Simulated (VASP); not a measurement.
# ScS (Fm-3m) in VASP: a series of runs

The runs below take ScS through single point, relaxation of cell and atoms, with PBEsol.

Program: VASP 6.6.1. These are calculated values, not measurements. Logs are shortened: lines on timing, memory, paths and dates and some standing lists are left out, and cuts for length are marked.

## 1. Starting point

The structure is cubic, space group Fm-3m (No. 225). Conventional cell: a = 5.166 Å, b = 5.166 Å, c = 5.166 Å, α = 90.00°, β = 90.00°, γ = 90.00°. Sc (site symmetry m-3m) is surrounded by 6 S at 2.58 Å. S (site symmetry m-3m) is surrounded by 6 Sc at 2.58 Å.

## 2. Single point, PBEsol

Input file INCAR:

```
  ALGO = Normal
  EDIFF = 1E-7
  ENCUT = 520
  GGA = PS
  ISIF = 2
  ISMEAR = 0
  LASPH = True
  LCHARG = False
  LREAL = False
  LWAVE = False
  NBANDS = 16
  NELM = 100
  PREC = Accurate
  SIGMA = 0.1
```

Input file KPOINTS:

```
k-points
0
Gamma
  6 6 6
```

Input file POSCAR:

```
ScS
1.0
    0.0000000000      2.5830000000      2.5830000000
    2.5830000000      0.0000000000      2.5830000000
    2.5830000000      2.5830000000      0.0000000000
Sc S
1 1
Direct
    0.5000000000      0.5000000000      0.5000000000
    0.0000000000      0.0000000000      0.0000000000
```

Potentials or basis: VASP PAW PBE potentials, release 64 (Sc_sv, S).

On the command line:

```bash
$ cat potpaw_PBE.64/Sc_sv/POTCAR potpaw_PBE.64/S/POTCAR > POTCAR
$ mpirun -np 1 vasp_std > vasp.out
```

OUTCAR:

```text
EDIFF = 1E-7
   ENCUT = 520
   GGA = PS
   ISIF = 2
   ISMEAR = 0
   LASPH = True
   LREAL = False
   NELM = 100
   PREC = Accurate

 ion  position               nearest neighbor table
   1  0.500  0.500  0.500-   2 2.58   2 2.58   2 2.58   2 2.58   2 2.58   2 2.58
   2  0.000  0.000  0.000-   1 2.58   1 2.58   1 2.58   1 2.58   1 2.58   1 2.58

  LATTYP: Found a face centered cubic cell.
 ALAT       =     5.1660000000

  Lattice vectors:

 A1 = (   0.0000000000,   2.5830000000,   2.5830000000)
 A2 = (   2.5830000000,   0.0000000000,   2.5830000000)
 A3 = (   2.5830000000,   2.5830000000,   0.0000000000)

Analysis of symmetry for initial positions (statically):
=====================================================================
 Subroutine PRICEL returns:
 Original cell was already a primitive cell.

 Routine SETGRP: Setting up the symmetry group for a
 face centered cubic supercell.

 Subroutine GETGRP returns: Found 48 space group operations
 (whereof 48 operations were pure point group operations)
 out of a pool of 48 trial point group operations.

The static configuration has the point symmetry O_h .

Analysis of symmetry for dynamics (positions and initial velocities):
=====================================================================
 Subroutine PRICEL returns:
 Original cell was already a primitive cell.

 Routine SETGRP: Setting up the symmetry group for a
 face centered cubic supercell.

 Subroutine GETGRP returns: Found 48 space group operations
 (whereof 48 operations were pure point group operations)
 out of a pool of 48 trial point group operations.

The dynamic configuration has the point symmetry O_h .

 Subroutine INISYM returns: Found 48 space group operations
 (whereof 48 operations are pure point group operations),
 and found     1 'primitive' translations

----------------------------------------------------------------------------------------

                                     Primitive cell

  volume of cell :      34.4670

  direct lattice vectors                    reciprocal lattice vectors
     0.000000000  2.583000000  2.583000000    -0.193573364  0.193573364  0.193573364
     2.583000000  0.000000000  2.583000000     0.193573364 -0.193573364  0.193573364
     2.583000000  2.583000000  0.000000000     0.193573364  0.193573364 -0.193573364

  length of vectors
     3.652913632  3.652913632  3.652913632     0.335278902  0.335278902  0.335278902

  position of ions in fractional coordinates (direct lattice)
     0.500000000  0.500000000  0.500000000
     0.000000000  0.000000000  0.000000000

  ion indices of the primitive-cell ions
   primitive index   ion index
                 1           1
                 2           2

----------------------------------------------------------------------------------------

 KPOINTS: k-points

Automatic generation of k-mesh.
 Grid dimensions read from file:
 generate k-points for:    6    6    6

 Generating k-lattice:

  Cartesian coordinates                     Fractional coordinates (reciprocal lattice)
    -0.032262227  0.032262227  0.032262227     0.166666667  0.000000000  0.000000000
     0.032262227 -0.032262227  0.032262227     0.000000000  0.166666667  0.000000000
     0.032262227  0.032262227 -0.032262227     0.000000000  0.000000000  0.166666667

  Length of vectors
     0.055879817  0.055879817  0.055879817

  Shift w.r.t. Gamma in fractional coordinates (k-lattice)
     0.000000000  0.000000000  0.000000000

 Subroutine IBZKPT returns following result:
 ===========================================

 Found     16 irreducible k-points:

 Following reciprocal coordinates:
            Coordinates               Weight
  0.000000  0.000000  0.000000      1.000000
  0.166667  0.000000  0.000000      8.000000
  0.333333  0.000000  0.000000      8.000000
  0.500000  0.000000  0.000000      4.000000
  0.166667  0.166667  0.000000      6.000000
  0.333333  0.166667  0.000000     24.000000
[... 8 lines left out ...]
 -0.333333  0.333333  0.166667     24.000000
 -0.333333  0.500000  0.166667     12.000000
   k-points           NKPTS =     16   k-points in BZ     NKDIM =     16   number of bands    NBANDS=     16
   number of dos      NEDOS =    301   number of ions     NIONS =      2
   total plane-waves  NPLWV =  21952
   dimension x,y,z NGX =    28 NGY =   28 NGZ =   28
   dimension x,y,z NGXF=    56 NGYF=   56 NGZF=   56
   ions per type =               1   1
   NGX,Y,Z   is equivalent  to a cutoff of  12.74, 12.74, 12.74 a.u.
   NGXF,Y,Z  is equivalent  to a cutoff of  25.49, 25.49, 25.49 a.u.
 SYSTEM =  unknown system
   PREC   = accura    normal or accurate (medium, high low for compatibility)
   ISTART =      0    job   : 0-new  1-cont  2-samecut
   ICHARG =      2    charge: 1-file 2-atom 10-const
   ISPIN  =      1    spin polarized calculation?
   LNONCOLLINEAR =      F non collinear calculations
   LSORBIT =      F    spin-orbit coupling
   LASPH  =      T    aspherical Exc in radial PAW
   ENCUT  =  520.0 eV  38.22 Ry    6.18 a.u.   6.79  6.79  6.79*2*pi/ulx,y,z
   NELM   =    100;   NELMIN=  2; NELMDL= -5     # of ELM steps
   EDIFF  = 0.1E-06   stopping-criterion for ELM
   LREAL  =      F    real-space projection
   EDIFFG = 0.1E-05   stopping-criterion for IOM
   NSW    =      0    number of steps for IOM
   IBRION =     -1    ionic relax: 0-MD 1-quasi-New 2-CG
   NFREE  =      0    steps in history (QN), initial steepest desc. (CG)
   ISIF   =      2    stress and relaxation
   ISYM   =      2    0-nonsym 1-usesym 2-fastsym
   POTIM  = 0.5000    time-step for ionic-motion
   TEBEG  =    0.0;   TEEND  =   0.0 temperature during run
   PSTRESS=    0.0 pullay stress
   NELECT =      17.0000    total number of electrons
   NUPDOWN=      -1.0000    fix difference up-down
   EMIN   =  10.00;   EMAX   =-10.00  energy-range for DOS
   EFERMI =   0.00;   METHOD = LEGACY
   ISMEAR =     0;   SIGMA  =   0.10  broadening in eV -4-tet -1-fermi 0-gaus
   EFERMI_NEDOS =   21; number of points for ismear=-14 and -15
   IALGO  =     38    algorithm
   IMIX   =      4    mixing-type and parameters
     AMIX     =   0.40;   BMIX     =  1.00
     AMIX_MAG =   1.60;   BMIX_MAG =  1.00
  volume/ion in A,a.u.               =      17.23       116.30
  Fermi-wavevector in a.u.,A,eV,Ry     =   1.293471  2.444306 22.763465  1.673068
  Thomas-Fermi vector in A             =   2.425115
   LORBIT       =      0    0 simple, 1 ext, 2 COOP (PROOUT), +10 PAW based schemes
   GGA     = PS    functional components
   LHFCALC =     F    Hartree Fock is set to
   AEXX    =    0.0000 exact exchange contribution
   IVDW    =     0    specifies the selected vdW correction
   LEPSILON=     F    determine dielectric tensor
   LRPA    =     F    only Hartree local field effects (RPA)
 non-spin polarized calculation
 Gauss-broadening in eV      SIGMA  =   0.10
  energy-cutoff  :      520.00
  volume of cell :       34.47
 maximum number of plane-waves:       941
   NGX = 13   NGY = 13   NGZ = 13

 number of electron      17.0000001 magnetization

 Free energy of the ion-electron system (eV)
  ---------------------------------------------------
  ext. energy  EPLUGINS =         0.00000000
  ---------------------------------------------------
  free energy    TOTEN  =       -14.98236006 eV

  energy without entropy =      -14.97748018  energy(sigma->0) =      -14.97992012

 E-fermi :   7.6967     XC(G=0): -11.0613

 val. band max:        7.4646462743   @ k =   0.5000   0.3333   0.1667
 cond. band min:       7.7188509518   @ k =   0.1667   0.0000   0.0000
 fundamental gap:      0.2542046775
 Fermi energy:         7.6966827916

 k-point     1 :       0.0000    0.0000    0.0000
  band No.  band energies     occupation
      1     -42.4025      2.00000
      2     -21.1052      2.00000
      3     -21.1052      2.00000
      4     -21.1052      2.00000
      5      -7.9062      2.00000
      6       4.7301      2.00000
[... 8 lines left out ...]
     15      16.2536      0.00000
     16      18.1168      0.00000

 k-point     2 :       0.1667    0.0000    0.0000
  band No.  band energies     occupation
      1     -42.3980      2.00000
      2     -21.1574      2.00000
      3     -21.1098      2.00000
      4     -21.1098      2.00000
      5      -7.5961      2.00000
      6       3.1544      2.00000
[... 8 lines left out ...]
     15      15.7568      0.00000
     16      17.4513      0.00000

 k-point     3 :       0.3333    0.0000    0.0000
  band No.  band energies     occupation
      1     -42.3889      2.00000
      2     -21.2594      2.00000
      3     -21.1191      2.00000
      4     -21.1191      2.00000
      5      -6.8763      2.00000
      6       1.0329      2.00000
[... 8 lines left out ...]
     15      15.2982      0.00000
     16      15.2982      0.00000

 k-point     4 :       0.5000    0.0000    0.0000
  band No.  band energies     occupation
      1     -42.3844      2.00000
      2     -21.3092      2.00000
      3     -21.1236      2.00000
      4     -21.1236      2.00000
      5      -6.4356      2.00000
      6       0.0958      2.00000
[... 8 lines left out ...]
     15      13.7291      0.00000
     16      13.7291      0.00000
[... 172 lines left out ...]
 k-point    14 :       0.5000    0.3333    0.1667
  band No.  band energies     occupation
      1     -42.3830      2.00000
      2     -21.2469      2.00000
      3     -21.1753      2.00000
      4     -21.1414      2.00000
      5      -6.6811      2.00000
      6       1.1244      2.00000
[... 8 lines left out ...]
     15      13.9697      0.00000
     16      15.1513      0.00000

 k-point    15 :      -0.3333    0.3333    0.1667
  band No.  band energies     occupation
      1     -42.3801      2.00000
      2     -21.2518      2.00000
      3     -21.1944      2.00000
      4     -21.1531      2.00000
      5      -6.5041      2.00000
      6       1.1420      2.00000
[... 8 lines left out ...]
     15      14.6305      0.00000
     16      15.6948      0.00000

 k-point    16 :      -0.3333    0.5000    0.1667
  band No.  band energies     occupation
      1     -42.3787      2.00000
      2     -21.2420      2.00000
      3     -21.1934      2.00000
      4     -21.1757      2.00000
      5      -6.5812      2.00000
      6       1.5278      2.00000
[... 8 lines left out ...]
     15      15.5968      0.00000
     16      15.6431      0.00000

------------------------ aborting loop because EDIFF is reached ----------------------------------------

  FORCE on cell =-STRESS in cart. coord.  units (eV):
  Direction    XX          YY          ZZ          XY          YZ          ZX
  --------------------------------------------------------------------------------------
  -------------------------------------------------------------------------------------
  Total       -0.1866210     -0.1866210     -0.1866210      0.0000000      0.0000000      0.0000000
  in kB       -8.6749695     -8.6749695     -8.6749695      0.0000000      0.0000000      0.0000000
  external PRESSURE =      -8.6749695 kB  Pullay stress =       0.0000000 kB

 VOLUME and BASIS-vectors are now :
 -----------------------------------------------------------------------------
  energy-cutoff  :      520.00
  volume of cell :       34.47
      direct lattice vectors                 reciprocal lattice vectors
     0.000000000  2.583000000  2.583000000    -0.193573364  0.193573364  0.193573364
     2.583000000  0.000000000  2.583000000     0.193573364 -0.193573364  0.193573364
     2.583000000  2.583000000  0.000000000     0.193573364  0.193573364 -0.193573364

 POSITION                                       TOTAL-FORCE (eV/Angst)
 -----------------------------------------------------------------------------------
      2.58300      2.58300      2.58300         0.000000      0.000000     -0.000000
      0.00000      0.00000      0.00000        -0.000000     -0.000000      0.000000
 -----------------------------------------------------------------------------------
    total drift:                                0.000000      0.000000      0.000000

  FREE ENERGIE OF THE ION-ELECTRON SYSTEM (eV)
  ---------------------------------------------------
  free  energy   TOTEN  =       -14.9823600626 eV

  energy  without entropy=      -14.9774801765  energy(sigma->0) =      -14.97992012
```

Wall time 14 s (1 thread of Intel Xeon Platinum 8375C at 2.90GHz (Ice Lake), shared host); peak memory 0.15 GiB.

What came out:

```
Free energy            : -14.9824 eV
Pressure               : -0.9 GPa
Band gap on the k mesh : none (metal or under the smearing width)
```

Caveat: the PAW data sets were made with another functional, which shifts forces and pressure a little.

[end of part 1 of 2]
